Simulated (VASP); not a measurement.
# InTe (Fm-3m) in VASP: settings compared

One crystal, InTe, is run at these levels: LDA, PBE; tasks: relaxation of cell and atoms.

Program: VASP 6.6.1. These are calculated values, not measurements. Logs are shortened: lines on timing, memory, paths and dates and some standing lists are left out, and cuts for length are marked.

## (1) Starting point

The structure is cubic, space group Fm-3m (No. 225). The conventional cell has a = 6.160 Å, b = 6.160 Å, c = 6.160 Å, α = 90.00°, β = 90.00°, γ = 90.00°. In (site symmetry m-3m) has 6 Te at 3.08 Å as nearest neighbours. Around Te (site symmetry m-3m) lie 6 In at 3.08 Å.

## (2) Relaxation of cell and atoms, LDA

Contents of INCAR:

```
SYSTEM = InTe
PREC     = Accurate       ! precision mode
ENCUT    = 600            ! plane-wave cutoff, eV
EDIFF    = 1E-6           ! SCF threshold, eV
ISMEAR   = 0              ! smearing method
SIGMA    = 0.03           ! smearing width, eV
LREAL    = .FALSE.        ! projectors in reciprocal space
LASPH    = .TRUE.         ! aspherical terms in the spheres
NELM     = 80             ! most SCF steps
ALGO     = Normal         ! electronic algorithm
ISIF     = 3              ! what is computed and relaxed
LWAVE    = .FALSE.        ! write WAVECAR
LCHARG   = .FALSE.        ! write CHGCAR
IBRION   = 2              ! ionic algorithm
NSW      = 90             ! ionic steps
EDIFFG   = -0.01          ! ionic threshold
```

Contents of KPOINTS:

```
Automatic mesh
0
G
  10 10 10
  0 0 0
```

Contents of POSCAR:

```
InTe
1.0
    0.0000000000      3.0800000000      3.0800000000
    3.0800000000      0.0000000000      3.0800000000
    3.0800000000      3.0800000000      0.0000000000
In Te
1 1
Direct
    0.0000000000      0.0000000000      0.0000000000
    0.5000000000      0.5000000000      0.5000000000
```

Potentials or basis: VASP PAW LDA potentials, release 64 (In_d, Te).

On the command line:

```console
$ cat potpaw_LDA.64/In_d/POTCAR potpaw_LDA.64/Te/POTCAR > POTCAR
$ mpirun -np 1 vasp_std > vasp.out
```

OUTCAR:

```text
SYSTEM = InTe
   PREC = Accurate
   ENCUT = 600
   EDIFF = 1E-6
   ISMEAR = 0
   LREAL = .FALSE.
   LASPH = .TRUE.
   NELM = 80
   ISIF = 3
   IBRION = 2
   NSW = 90
   EDIFFG = -0.01

 ion  position               nearest neighbor table
   1  0.000  0.000  0.000-   2 3.08   2 3.08   2 3.08   2 3.08   2 3.08   2 3.08
   2  0.500  0.500  0.500-   1 3.08   1 3.08   1 3.08   1 3.08   1 3.08   1 3.08

  LATTYP: Found a face centered cubic cell.
 ALAT       =     6.1600000000

  Lattice vectors:

 A1 = (   0.0000000000,   3.0800000000,   3.0800000000)
 A2 = (   3.0800000000,   0.0000000000,   3.0800000000)
 A3 = (   3.0800000000,   3.0800000000,   0.0000000000)

Analysis of symmetry for initial positions (statically):
=====================================================================
 Subroutine PRICEL returns:
 Original cell was already a primitive cell.

 Routine SETGRP: Setting up the symmetry group for a
 face centered cubic supercell.

 Subroutine GETGRP returns: Found 48 space group operations
 (whereof 48 operations were pure point group operations)
 out of a pool of 48 trial point group operations.

The static configuration has the point symmetry O_h .

Analysis of symmetry for dynamics (positions and initial velocities):
=====================================================================
 Subroutine PRICEL returns:
 Original cell was already a primitive cell.

 Routine SETGRP: Setting up the symmetry group for a
 face centered cubic supercell.

 Subroutine GETGRP returns: Found 48 space group operations
 (whereof 48 operations were pure point group operations)
 out of a pool of 48 trial point group operations.

The dynamic configuration has the point symmetry O_h .

 Subroutine INISYM returns: Found 48 space group operations
 (whereof 48 operations are pure point group operations),
 and found     1 'primitive' translations

----------------------------------------------------------------------------------------

                                     Primitive cell

  volume of cell :      58.4362

  direct lattice vectors                    reciprocal lattice vectors
     0.000000000  3.080000000  3.080000000    -0.162337662  0.162337662  0.162337662
     3.080000000  0.000000000  3.080000000     0.162337662 -0.162337662  0.162337662
     3.080000000  3.080000000  0.000000000     0.162337662  0.162337662 -0.162337662

  length of vectors
     4.355777772  4.355777772  4.355777772     0.281177079  0.281177079  0.281177079

  position of ions in fractional coordinates (direct lattice)
     0.000000000  0.000000000  0.000000000
     0.500000000  0.500000000  0.500000000

  ion indices of the primitive-cell ions
   primitive index   ion index
                 1           1
                 2           2

----------------------------------------------------------------------------------------

 KPOINTS: Automatic mesh

Automatic generation of k-mesh.
 Grid dimensions read from file:
 generate k-points for:   10   10   10

 Generating k-lattice:

  Cartesian coordinates                     Fractional coordinates (reciprocal lattice)
    -0.016233766  0.016233766  0.016233766     0.100000000  0.000000000  0.000000000
     0.016233766 -0.016233766  0.016233766     0.000000000  0.100000000  0.000000000
     0.016233766  0.016233766 -0.016233766     0.000000000  0.000000000  0.100000000

  Length of vectors
     0.028117708  0.028117708  0.028117708

  Shift w.r.t. Gamma in fractional coordinates (k-lattice)
     0.000000000  0.000000000  0.000000000

 Subroutine IBZKPT returns following result:
 ===========================================

 Found     47 irreducible k-points:

 Following reciprocal coordinates:
            Coordinates               Weight
  0.000000  0.000000  0.000000      1.000000
  0.100000  0.000000  0.000000      8.000000
  0.200000  0.000000  0.000000      8.000000
  0.300000  0.000000  0.000000      8.000000
  0.400000  0.000000  0.000000      8.000000
  0.500000  0.000000  0.000000      4.000000
[... 16 lines left out ...]
  0.300000  0.300000  0.000000      6.000000
  0.400000  0.300000  0.000000     24.000000
 [... further k-points ...]
   k-points           NKPTS =     47   k-points in BZ     NKDIM =     47   number of bands    NBANDS=     13
   number of dos      NEDOS =    301   number of ions     NIONS =      2
   total plane-waves  NPLWV =  46656
   dimension x,y,z NGX =    36 NGY =   36 NGZ =   36
   dimension x,y,z NGXF=    72 NGYF=   72 NGZF=   72
   ions per type =               1   1
   NGX,Y,Z   is equivalent  to a cutoff of  13.74, 13.74, 13.74 a.u.
   NGXF,Y,Z  is equivalent  to a cutoff of  27.48, 27.48, 27.48 a.u.
 SYSTEM =  InTe
   PREC   = accura    normal or accurate (medium, high low for compatibility)
   ISTART =      0    job   : 0-new  1-cont  2-samecut
   ICHARG =      2    charge: 1-file 2-atom 10-const
   ISPIN  =      1    spin polarized calculation?
   LNONCOLLINEAR =      F non collinear calculations
   LSORBIT =      F    spin-orbit coupling
   LASPH  =      T    aspherical Exc in radial PAW
   ENCUT  =  600.0 eV  44.10 Ry    6.64 a.u.   8.70  8.70  8.70*2*pi/ulx,y,z
   NELM   =     80;   NELMIN=  2; NELMDL= -5     # of ELM steps
   EDIFF  = 0.1E-05   stopping-criterion for ELM
   LREAL  =      F    real-space projection
   EDIFFG = -.1E-01   stopping-criterion for IOM
   NSW    =     90    number of steps for IOM
   IBRION =      2    ionic relax: 0-MD 1-quasi-New 2-CG
   NFREE  =      1    steps in history (QN), initial steepest desc. (CG)
   ISIF   =      3    stress and relaxation
   ISYM   =      2    0-nonsym 1-usesym 2-fastsym
   POTIM  = 0.5000    time-step for ionic-motion
   TEBEG  =    0.0;   TEEND  =   0.0 temperature during run
   PSTRESS=    0.0 pullay stress
   NELECT =      19.0000    total number of electrons
   NUPDOWN=      -1.0000    fix difference up-down
   EMIN   =  10.00;   EMAX   =-10.00  energy-range for DOS
   EFERMI =   0.00;   METHOD = LEGACY
   ISMEAR =     0;   SIGMA  =   0.03  broadening in eV -4-tet -1-fermi 0-gaus
   EFERMI_NEDOS =   21; number of points for ismear=-14 and -15
   IALGO  =     38    algorithm
   IMIX   =      4    mixing-type and parameters
     AMIX     =   0.40;   BMIX     =  1.00
     AMIX_MAG =   1.60;   BMIX_MAG =  1.00
  volume/ion in A,a.u.               =      29.22       197.17
  Fermi-wavevector in a.u.,A,eV,Ry     =   1.125724  2.127310 17.242049  1.267255
  Thomas-Fermi vector in A             =   2.262403
   LORBIT       =      0    0 simple, 1 ext, 2 COOP (PROOUT), +10 PAW based schemes
   GGA     = CA    functional components
   LHFCALC =     F    Hartree Fock is set to
   AEXX    =    0.0000 exact exchange contribution
   IVDW    =     0    specifies the selected vdW correction
   LEPSILON=     F    determine dielectric tensor
   LRPA    =     F    only Hartree local field effects (RPA)
 conjugate gradient relaxation of ions
 non-spin polarized calculation
 Gauss-broadening in eV      SIGMA  =   0.03
  energy-cutoff  :      600.00
  volume of cell :       58.44
 maximum number of plane-waves:      1980
   NGX = 17   NGY = 17   NGZ = 17

--------------------------------------- Ionic step        1  -------------------------------------------

 number of electron      18.9999996 magnetization

 Free energy of the ion-electron system (eV)
  ---------------------------------------------------
  ext. energy  EPLUGINS =         0.00000000
  ---------------------------------------------------
  free energy    TOTEN  =        -7.61631430 eV

  energy without entropy =       -7.61591657  energy(sigma->0) =       -7.61611543

 E-fermi :   6.7740     XC(G=0):  -9.9271

 val. band max:        6.7695641348   @ k =  -0.4000   0.4000   0.2000
 cond. band min:       6.8953989378   @ k =  -0.1000   0.1000   0.0000
 fundamental gap:      0.1258348030
 Fermi energy:         6.7740338252

 k-point     1 :       0.0000    0.0000    0.0000
  band No.  band energies     occupation
      1      -7.8072      2.00000
      2      -7.8072      2.00000
      3      -7.7806      2.00000
      4      -7.7806      2.00000
      5      -7.7806      2.00000
      6      -5.8157      2.00000
      7       4.4747      2.00000
      8       5.2126      2.00000
      9       5.2126      2.00000
     10       5.2126      2.00000
     11      12.0589      0.00000
     12      12.0589      0.00000
     13      12.0592      0.00000

 k-point     2 :       0.1000    0.0000    0.0000
  band No.  band energies     occupation
      1      -7.8098      2.00000
      2      -7.8098      2.00000
      3      -7.7806      2.00000
      4      -7.7784      2.00000
      5      -7.7784      2.00000
      6      -5.7326      2.00000
      7       3.4554      2.00000
      8       5.2265      2.00000
      9       5.2265      2.00000
     10       6.1153      2.00000
     11      11.2915      0.00000
[... 412 lines left out ...]
 POSITION                                       TOTAL-FORCE (eV/Angst)
 -----------------------------------------------------------------------------------
      3.03919      3.03919      0.00000         0.000000     -0.000000     -0.000000
      3.03919      3.03919      3.03919        -0.000000      0.000000      0.000000
 -----------------------------------------------------------------------------------
    total drift:                                0.000000      0.000000      0.000000

  FREE ENERGIE OF THE ION-ELECTRON SYSTEM (eV)
  ---------------------------------------------------
  free  energy   TOTEN  =        -7.6228785918 eV

  energy  without entropy=       -7.6224812701  energy(sigma->0) =       -7.62267993

--------------------------------------- Ionic step        3  -------------------------------------------

 number of electron      19.0000002 magnetization

 Free energy of the ion-electron system (eV)
  ---------------------------------------------------
  ext. energy  EPLUGINS =         0.00000000
  ---------------------------------------------------
  free energy    TOTEN  =        -7.62409227 eV

  energy without entropy =       -7.62369495  energy(sigma->0) =       -7.62389361

 E-fermi :   7.1714     XC(G=0): -10.0551

 val. band max:        7.1669298143   @ k =  -0.4000   0.4000   0.2000
 cond. band min:       7.3499290368   @ k =  -0.1000   0.1000   0.0000
 fundamental gap:      0.1829992225
 Fermi energy:         7.1713936781

 k-point     1 :       0.0000    0.0000    0.0000
  band No.  band energies     occupation
      1      -7.4872      2.00000
      2      -7.4872      2.00000
      3      -7.4583      2.00000
      4      -7.4583      2.00000
      5      -7.4583      2.00000
      6      -5.6471      2.00000
      7       4.9714      2.00000
      8       5.5278      2.00000
      9       5.5278      2.00000
     10       5.5278      2.00000
     11      12.4982      0.00000
     12      12.4982      0.00000
     13      12.4982      0.00000

 k-point     2 :       0.1000    0.0000    0.0000
  band No.  band energies     occupation
      1      -7.4903      2.00000
      2      -7.4903      2.00000
      3      -7.4583      2.00000
      4      -7.4558      2.00000
      5      -7.4558      2.00000
      6      -5.5598      2.00000
      7       3.8322      2.00000
      8       5.5426      2.00000
      9       5.5426      2.00000
     10       6.5407      2.00000
     11      11.6877      0.00000
[... 376 lines left out ...]
 POSITION                                       TOTAL-FORCE (eV/Angst)
 -----------------------------------------------------------------------------------
      0.00000      0.00000      0.00000        -0.000000      0.000000     -0.000000
      3.05079      3.05079      3.05079         0.000000     -0.000000      0.000000
 -----------------------------------------------------------------------------------
    total drift:                               -0.000000      0.000000      0.000000

  FREE ENERGIE OF THE ION-ELECTRON SYSTEM (eV)
  ---------------------------------------------------
  free  energy   TOTEN  =        -7.6240922675 eV

  energy  without entropy=       -7.6236949455  energy(sigma->0) =       -7.62389361

 reached required accuracy - stopping structural energy minimisation
```

Run time: 2 min. Hardware: 1 thread of Intel Xeon Platinum 8375C at 2.90GHz (Ice Lake), shared host; peak memory 0.2 GiB.

What came out:

```yaml
Free_energy: -7.6241 eV
Relaxed_volume: 28.39 Å³/atom
Relaxed_cell: a = 4.314 Å, b = 4.314 Å, c = 4.314 Å, α = 60.00°, β = 60.00°, γ = 60.00°
Space_group_after_relaxing_to_0.05_Å: Fm-3m (No. 225)
Energy_gained_by_relaxing: 3.9 meV/atom
Ionic_steps: 3
Pressure_after_relaxing: 0.0 GPa
Band_gap_on_the_k_mesh: none (metal or under the smearing width)
```

The path:
```tsv
step	energy change (eV)	largest force (eV/Å)	pressure (GPa)	volume (Å³)
1	0.0000	0.0000	-1.51	58.44
2	-0.0066	0.0000	0.62	56.14
3	-0.0078	0.0000	0.00	56.79
```

Final structure:
```cif
data_structure
_symmetry_space_group_name_H-M 'P 1'
_symmetry_Int_Tables_number 1
_cell_length_a 4.3145
_cell_length_b 4.3145
_cell_length_c 4.3145
_cell_angle_alpha 60.000
_cell_angle_beta 60.000
_cell_angle_gamma 60.000
_cell_volume 56.79
loop_
_atom_site_label
_atom_site_type_symbol
_atom_site_fract_x
_atom_site_fract_y
_atom_site_fract_z
_atom_site_occupancy
In1 In 0.00000 0.00000 0.00000 1
Te1 Te 0.50000 0.50000 0.50000 1
```

The run has no spin-orbit coupling, so splittings on Te are missing. LDA usually gives volumes a few per cent too small.

(Continued in part 2 of 2.)
